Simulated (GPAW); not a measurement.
# Sn2Ir (Fm-3m) in GPAW: a series of runs

One crystal, Sn2Ir, is run at these levels: PBE; tasks: optical spectrum.

Everything below comes from runs of GPAW 26.7.0. Logs are shortened: lines on timing, memory, paths and dates and some standing lists are left out, and cuts for length are marked. The log counts tension as positive stress, the text compression.

## (1) The crystal as given

It takes space group Fm-3m (No. 225, cubic). The conventional cell has a = 6.338 Å, b = 6.338 Å, c = 6.338 Å, α = 90.00°, β = 90.00°, γ = 90.00°. Ir (site symmetry m-3m) is surrounded by 8 Sn at 2.74 Å. Sn (site symmetry -43m) has 4 Ir at 2.74 Å as nearest neighbours.

## (2) Optical spectrum, PBE

run.py reads:

```python
from ase import Atoms
from ase.dft.bandgap import bandgap
from ase.io import write
from gpaw import GPAW, PW
from gpaw.response.df import DielectricFunction

atoms = Atoms(['Ir', 'Sn', 'Sn'],
              cell=[[0.0, 3.169, 3.169],
                    [3.169, 0.0, 3.169],
                    [3.169, 3.169, 0.0]],
              scaled_positions=[[0.0, 0.0, 0.0],
                                [0.75, 0.75, 0.75],
                                [0.25, 0.25, 0.25]],
              pbc=True)

calc = GPAW(mode=PW(400),
            xc='PBE',
            kpts={'size': (6, 6, 6), 'gamma': True},
            occupations={'name': 'fermi-dirac', 'width': 0.05},
            nbands=36,
            convergence={'density': 1e-06},
            maxiter=150,
            txt='gpaw.txt')
atoms.calc = calc
energy = atoms.get_potential_energy()
calc.write('gs.gpw')
write('result.traj', atoms)
print(f'Energy: {energy:.6f} eV')
print('Fermi level:', round(calc.get_fermi_level(), 4), 'eV')
print(f'Gap: {bandgap(calc)[0]:.4f} eV, direct: {bandgap(calc, direct=True)[0]:.4f} eV')

dense = calc.fixed_density(kpts={'size': (14, 14, 14), 'gamma': True},
                           nbands=58, convergence={'bands': 52, 'eigenstates': 1e-7},
                           update_fermi_level=True, txt='dense.txt')
dense.write('dense.gpw', mode='all')

df = DielectricFunction('dense.gpw', frequencies={'type': 'nonlinear', 'domega0': 0.05, 'omega2': 10},
                        eta=0.1, ecut=50, nbands=52, rate='eta', txt='df.txt')
for direction in ['x']:
    df.get_dielectric_function(xc='RPA', direction=direction, filename=f'df_{direction}.csv')
```

Potentials or basis: GPAW PAW data sets (gpaw-data 1.2.1), pw.

Command:

```
> OMP_NUM_THREADS=1 python run.py
```

gpaw.txt:

```text
__  _  _
 | _ |_)|_||  |
 |__||  | ||/\| - 26.7.0

Input parameters:
  mode=PW(ecut=400.0),
  convergence={'density': 1e-06},
  kpts=MonkhorstPack(size=(6, 6, 6), gamma=True),
  maxiter=150,
  nbands=36,
  occupations=Occupations(name='fermi-dirac', width=0.05),
  xc=XC(name='PBE')

Diagonalizing LCAO Hamiltonian
Converting LCAO to pw mode

                      Sn

            Sn

       Ir

Atoms  # Å, Bohr magnetons
|   | symbol |        x |        y |        z |    initial magnetic moments |
|---|--------|----------|----------|----------|-----------------------------|
| 0 |     Ir | 0.000000 | 0.000000 | 0.000000 | ( 0.0000,  0.0000,  0.0000) |
| 1 |     Sn | 4.753500 | 4.753500 | 4.753500 | ( 0.0000,  0.0000,  0.0000) |
| 2 |     Sn | 1.584500 | 1.584500 | 1.584500 | ( 0.0000,  0.0000,  0.0000) |

Unit cell  # Å
| periodic |        x |        y |        z |  lengths |    angles |
|----------|----------|----------|----------|----------|-----------|
|      yes | 0.000000 | 3.169000 | 3.169000 | 4.481643 | 60.000000 |
|      yes | 3.169000 | 0.000000 | 3.169000 | 4.481643 | 60.000000 |
|      yes | 3.169000 | 3.169000 | 0.000000 | 4.481643 | 60.000000 |

Number of symmetries: 48
Symmetry operations  # r_c * U_cc + t_c -> r_c
|    | kind |            matrix            |
|----|------|------------------------------|
|  0 |  σ   |  1, 0, 0,  1, 0,-1,  1,-1, 0 |
|  1 |  C2  |  1, 0, 0,  1,-1, 0,  1, 0,-1 |
|  2 |  E   |  1, 0, 0,  0, 1, 0,  0, 0, 1 |
|  3 |  σ   |  1, 0, 0,  0, 0, 1,  0, 1, 0 |
|  4 |  C4  |  1, 0,-1,  1, 0, 0,  1,-1, 0 |
|  5 |  S6  |  1, 0,-1,  1,-1, 0,  1, 0, 0 |
|  6 |  σ   |  1, 0,-1,  0, 1,-1,  0, 0,-1 |
|  7 |  C3  |  1, 0,-1,  0, 0,-1,  0, 1,-1 |
|  8 |  S6  |  1,-1, 0,  1, 0, 0,  1, 0,-1 |
|  9 |  C4  |  1,-1, 0,  1, 0,-1,  1, 0, 0 |
| 10 |  C3  |  1,-1, 0,  0,-1, 1,  0,-1, 0 |
| 11 |  σ   |  1,-1, 0,  0,-1, 0,  0,-1, 1 |
| 12 |  σ   |  0, 1, 0,  1, 0, 0,  0, 0, 1 |
| 13 |  C4  |  0, 1, 0,  0, 1,-1, -1, 1, 0 |
| 14 |  C3  |  0, 1, 0,  0, 0, 1,  1, 0, 0 |
| 15 |  S6  |  0, 1, 0, -1, 1, 0,  0, 1,-1 |
| 16 |  C2  |  0, 1,-1,  1, 0,-1,  0, 0,-1 |
| 17 |  σ   |  0, 1,-1,  0, 1, 0, -1, 1, 0 |
| 18 |  S4  |  0, 1,-1,  0, 0,-1,  1, 0,-1 |
| 19 |  C4  |  0, 1,-1, -1, 1, 0,  0, 1, 0 |
| 20 |  C3  |  0, 0, 1,  1, 0, 0,  0, 1, 0 |
| 21 |  σ   |  0, 0, 1,  0, 1, 0,  1, 0, 0 |
| 22 |  S6  |  0, 0, 1,  0,-1, 1, -1, 0, 1 |
| 23 |  C4  |  0, 0, 1, -1, 0, 1,  0,-1, 1 |
| 24 |  S4  |  0, 0,-1,  1, 0,-1,  0, 1,-1 |
| 25 |  C3  |  0, 0,-1,  0, 1,-1,  1, 0,-1 |
| 26 |  C2  |  0, 0,-1,  0,-1, 0, -1, 0, 0 |
| 27 |  S6  |  0, 0,-1, -1, 0, 0,  0,-1, 0 |
| 28 |  S4  |  0,-1, 1,  1,-1, 0,  0,-1, 0 |
| 29 |  C4  |  0,-1, 1,  0, 0, 1, -1, 0, 1 |
| 30 |  C2  |  0,-1, 1,  0,-1, 0,  1,-1, 0 |
| 31 |  σ   |  0,-1, 1, -1, 0, 1,  0, 0, 1 |
| 32 |  C3  |  0,-1, 0,  1,-1, 0,  0,-1, 1 |
| 33 |  S6  |  0,-1, 0,  0, 0,-1, -1, 0, 0 |
| 34 |  S4  |  0,-1, 0,  0,-1, 1,  1,-1, 0 |
| 35 |  C2  |  0,-1, 0, -1, 0, 0,  0, 0,-1 |
| 36 |  C2  | -1, 1, 0,  0, 1, 0,  0, 1,-1 |
| 37 |  S6  | -1, 1, 0,  0, 1,-1,  0, 1, 0 |
| 38 |  S4  | -1, 1, 0, -1, 0, 1, -1, 0, 0 |
| 39 |  C3  | -1, 1, 0, -1, 0, 0, -1, 0, 1 |
| 40 |  S6  | -1, 0, 1,  0, 0, 1,  0,-1, 1 |
| 41 |  C2  | -1, 0, 1,  0,-1, 1,  0, 0, 1 |
| 42 |  C3  | -1, 0, 1, -1, 1, 0, -1, 0, 0 |
| 43 |  S4  | -1, 0, 1, -1, 0, 0, -1, 1, 0 |
| 44 |  C2  | -1, 0, 0,  0, 0,-1,  0,-1, 0 |
| 45 |  i   | -1, 0, 0,  0,-1, 0,  0, 0,-1 |
| 46 |  σ   | -1, 0, 0, -1, 1, 0, -1, 0, 1 |
| 47 |  C2  | -1, 0, 0, -1, 0, 1, -1, 1, 0 |

BZ-sampling:
  Number of BZ points: 216
  Number of IBZ points: 16

  Monkhorst-Pack size: [6, 6, 6]
  Monkhorst-Pack shift: [0.08333333333333333, 0.08333333333333333, 0.08333333333333333]

K-points  # in reciprocal-cell coordinates
|     |                                coordinates |     weight |
|-----|--------------------------------------------|------------|
|   0 | (  0.00000000,   0.00000000,   0.00000000) | 0.00462963 |
|   1 | (  0.16666667,   0.16666667,   0.00000000) | 0.02777778 |
|   2 | (  0.16666667,   0.16666667,   0.16666667) | 0.03703704 |
|   3 | (  0.33333333,   0.16666667,   0.16666667) | 0.05555556 |
|   4 | (  0.33333333,   0.33333333,  -0.33333333) | 0.05555556 |
|   5 | (  0.33333333,   0.33333333,   0.00000000) | 0.02777778 |
|   6 | (  0.33333333,   0.33333333,   0.16666667) | 0.11111111 |
|   7 | (  0.33333333,   0.33333333,   0.33333333) | 0.03703704 |
|   8 | (  0.50000000,   0.33333333,  -0.33333333) | 0.11111111 |
|   9 | (  0.50000000,   0.33333333,  -0.16666667) | 0.05555556 |
| ... |                                            |            |
|  15 | (  0.50000000,   0.50000000,   0.50000000) | 0.01851852 |

Plane wave coefficients: 1173
Cutoff: 400.0 eV

Spin-components: 1 (collinear spins)
Bands:           36
Projectors:      18
Spin-degeneracy: 2
Datatype:        complex128

Parallelization:
  kpt:    1
  domain: 1
  band:   1

Density:
  Valence electrons: 43.0
  Components: 1
  Grid points: [21 21 21]
  Charge: 0.0  # |e|

Potential:
  Grid points: [21 21 21]

species:
  Ir:
    name:    Iridium
    Z:       77.0
    valence: 15
    core:    62
    charge:  0.0  # [|e|]
    compensation charges:
      type: gauss
      rc: 0.40  # [Å]
      lmax: 2
    cutoffs:
      filter: 2.40  # [Å]
      core: 2.36  # [Å]
    projectors
    | kind |    occ | energy [eV] | rcut [Å] |
    |------|--------|-------------|----------|
    |   6s |  2.000 |      -6.307 |    1.296 |
    |   5p |  6.000 |     -54.741 |    1.328 |
    |   6p |  0.000 |      -1.224 |    1.328 |
    |   5d |  7.000 |      -7.169 |    1.286 |
    |    s |        |      20.905 |    1.296 |
    |    d |        |      20.043 |    1.286 |

    Using partial waves for Ir as LCAO basis

  Sn:
    name:    Tin
    Z:       50.0
    valence: 14
    core:    36
    charge:  0.0  # [|e|]
    compensation charges:
      type: gauss
      rc: 0.38  # [Å]
      lmax: 2
    cutoffs:
      filter: 2.23  # [Å]
      core: 2.35  # [Å]
    projectors
    | kind |    occ | energy [eV] | rcut [Å] |
    |------|--------|-------------|----------|
    |   5s |  2.000 |     -10.538 |    1.201 |
    |   5p |  2.000 |      -3.696 |    1.270 |
    |   4d | 10.000 |     -25.845 |    1.185 |
    |    s |        |      16.674 |    1.201 |
    |    p |        |      23.515 |    1.270 |
    |    d |        |       1.367 |    1.185 |

    Using partial waves for Sn as LCAO basis

Reference energy: -820506.235950  # eV

eigensolver:
  PPCG
  Converge bands: occupied
  niter=2

density mixing:
  MSR1-Mixer
  Pratt-step length: 0.05
  Maximum mixing coefficient: 0.75
  Old densities: 10
  SVD Regularization: 0.005
  Good broyden scale: 1.0
  Trust region scale: 1.0
  Backstep threshold: 4.0
  History deletion threshold: 6.0
  Fourier metric: weight=20.0, sigma=0.015

occupation numbers:
  Fermi-Dirac:
    width: 0.0500  # eV

poisson solver:
  ecut: 3200.0  # eV

xc functional:
  name: PBE with 2 nearest neighbor stencil

convergence criteria:
- Maximum integral of absolute [dens]ity change: 1e-06 electrons / valence electron
- Maximum [total energy] change in last 3 cyles: 0.0005 eV / valence electron
- Maximum integral of absolute [eigenst]ate change: 4e-08 eV^2 / valence electron
maximum number of iterations: 150

SCF iterations
|iter     | |      energy | eigst |  dens |
|---------|-|-------------|-------|-------|
|iter:   1| |  -18.709032 | +0.14 |       |
|iter:   2| |  -18.512711 | -1.78 | -1.27 |
|iter:   3| |  -18.039013 | -2.09 | -1.33 |
|iter:   4| |  -18.001344 | -3.13 | -1.64 |
|iter:   5| |  -18.002813 | -3.13 | -1.91 |
|iter:   6| |  -18.004584c| -4.26 | -2.53 |
|iter:   7| |  -18.004980c| -4.74 | -2.95 |
|iter:   8| |  -18.004992c| -6.36 | -3.83 |
|iter:   9| |  -18.004994c| -7.69c| -4.51 |
|iter:  10| |  -18.004995c| -7.70c| -4.98 |
|iter:  11| |  -18.004995c| -8.33c| -6.16c|

Converged in 11 steps
Energy contributions relative to reference atoms: (reference = -820506.235950)

Energy contributions:
  Kinetic:          29.119164
  Coulomb:         -24.579187
  Zero:             -0.125184
  External:          0.000000
  Xc:              -22.411851
  Entropy:          -0.015874
  Spinorbit:         0.000000
  ----------------------------
  Free energy:     -18.012931
  Extrapolated:    -18.004995

dipole moment: (-22.814615, -22.814615, -22.814615)  # |e|*Ang

Fermi level: 9.342
Eigenvalues  # (at kpt = [0.000, 0.000, 0.000])
| band index |      eig [eV] | occ [0-2] |
|------------|---------------|-----------|
|          0 |       -39.238 |     2.000 |
|        ... |               |           |
|         12 |       -11.798 |     2.000 |
|         13 |        -2.227 |     2.000 |
|         14 |         4.910 |     2.000 |
|         15 |         4.910 |     2.000 |
|         16 |         4.910 |     2.000 |
|         17 |         7.140 |     2.000 |
[... 8 lines left out ...]
|         26 |        13.892 |     0.000 |
|         27 |        13.892 |     0.000 |
|        ... |               |           |
|         35 |        26.416 |     0.000 |

No gap
No difference between direct/indirect transitions
# Writing to gs.gpw (mode='')
```

Wall time 3.3 min (1 thread of Arm Neoverse V2, shared host); peak memory 0.5 GiB.

Results:

* Free energy: -18.0129 eV
* Band gap on the k mesh: none (metal or under the smearing width)

Dielectric function (mean over the directions given):
```
energy (eV)  real part  imaginary part
       0.41    -136.91          101.59
       1.26      -9.27           21.48
       2.30       0.51           12.69
       3.30      -0.56           10.19
       4.30       2.32            8.72
       5.31       0.45           15.63
       6.31      -5.39            6.95
       7.12      -3.99            5.11
       8.16      -3.43            3.21
       9.18      -2.22            2.01
      10.16      -1.75            1.56
      11.20      -1.39            1.06
      12.19      -0.86            0.88
      13.00      -0.67            0.86
      14.10      -0.48            0.78
      15.13      -0.31            0.53
      16.21      -0.15            0.47
      17.36      -0.02            0.32
      18.58       0.17            0.26
      19.87       0.34            0.21
```

Caveat: the intraband term hangs on this k mesh; the long-wavelength limit can be off by several per cent where d states take part; independent-particle spectra lack excitons.

(Part 1 of 2 ends here.)
